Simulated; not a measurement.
Computed with DFT PBE, scalar-relativistic, plane waves, PAW. Cutoff 420 eV, Γ-centred meshes of about 0.25 Å⁻¹ or finer for metals and 0.3 Å⁻¹ for insulators (2π included), Gaussian smearing. No spin polarisation. Cell and atoms relax within the symmetry of the start, first on a coarse mesh.

One candidate of a structure search for ZrSi2 was built on the sites of a database cell of VAu2 (Cmcm), with a guessed size:

```cif
data_structure
_symmetry_space_group_name_H-M 'Cmcm'
_symmetry_Int_Tables_number 63
_cell_length_a 8.1088
_cell_length_b 4.5984
_cell_length_c 4.4779
_cell_angle_alpha 90.000
_cell_angle_beta 90.000
_cell_angle_gamma 90.000
_cell_volume 166.97
loop_
_atom_site_label
_atom_site_type_symbol
_atom_site_symmetry_multiplicity
_atom_site_Wyckoff_symbol
_atom_site_fract_x
_atom_site_fract_y
_atom_site_fract_z
_atom_site_occupancy
Zr1 Zr 4 c 0.00000 0.22000 0.25000 1
Si1 Si 8 g 0.67000 0.78000 0.75000 1
```

Task: Where does the relaxation end?

Result: It goes from Cmcm at 13.9 Å³/atom to I4/mmm at 16.5 Å³/atom, and is of the MoSi2 (C11b) type. Conventional cell: a = 3.287 Å, c = 9.173 Å. Zr has 10 Si at 2.85–2.90 Å and 4 Zr at 3.29 Å; around Si lie 4 Si at 2.57 Å and 5 Zr at 2.85–2.90 Å.

```
Zr Si
1.0
    -1.64345    1.64345    4.58673
     1.64345   -1.64345    4.58673
     1.64345    1.64345   -4.58673
Zr Si
1 2
Direct
  0.50000 0.50000 0.00000
  0.18986 0.18986 0.00000
  0.81014 0.81014 0.00000
```

Task: Compare it with the best structure found for ZrSi2 at this level.

Result: It lies 272 meV/atom above the lowest cell, into which a cell as deposited in COD also relaxes. Space group Cmcm (No. 63), orthorhombic, a = 3.697 Å, b = 14.798 Å, c = 3.686 Å. Zr is surrounded by 10 Si at 2.72–2.98 Å; Si on its first site is surrounded by 2 Si at 2.42 Å, 4 Zr at 2.72 Å and 2 Zr at 2.98 Å; around Si on its second site lie 4 Si at 2.61 Å and 4 Zr at 2.82–2.83 Å. Counting Si atoms around Zr (those within 1.25 times the shortest such distance or 1.15 times the sum of covalent radii), the guess's end and the lowest cell both have Zr 10. The lowest cell holds Si–Si chains (shortest 2.42 Å); in the guess's end the shortest Si–Si distance is 2.57 Å, near bonding range too. The lowest cell has 16.8 Å³/atom and no gap on its mesh; the guess's end has none either.

Trial moments fell under 0.15 μB along the way in I4/mmm; another start might hold them. The guess's end is held by its symmetry and can be a saddle point. Forms with larger cells weren't tried and may lie lower. Some types were kept out of the candidates beforehand, so the set may lack a known form.

The lowest cell is the known C49 form of ZrSi2, and the MoSi2-type arrangement, 272 meV/atom higher, is no serious competitor to it. Neither the number of Si neighbours around Zr nor packing explains the gap, since both cells have Zr 10 and the lower one is slightly the roomier. The difference probably lies in the silicon. C49 divides it between zigzag chains with nearly single-bond contacts of 2.42 Å and square nets with longer, delocalised bonds, whereas C11b makes all Si equivalent, with nothing shorter than 2.57 Å. The guess could not have reached C49 despite the shared Cmcm label, because its single Si orbit keeps all Si atoms equivalent.

C11b suits MoSi2 and WSi2, whose metals are smaller than Zr and bring more valence electrons. With Zr the cell is stretched along c, and the axial Si–Si contact typical of MoSi2 is lost. This suggests a size mismatch, but the lower electron count may matter as much, and total energies alone can't separate the two.

Wall-clock times, where recorded: PBE single point (3 atoms), 7.4 s; PBE cell relaxation (5 runs, 3 to 6 atoms), 17 to 83 s each. They ran on one thread of Arm Neoverse V2. Launch command: `dft run input.yaml --threads 1 --pin off --max-ram 2560MiB --backend cpu --events-out ev --progress --plain --runs-dir out`. Each time covers all that its run computed. The hosts were shared, and the program was a development build.
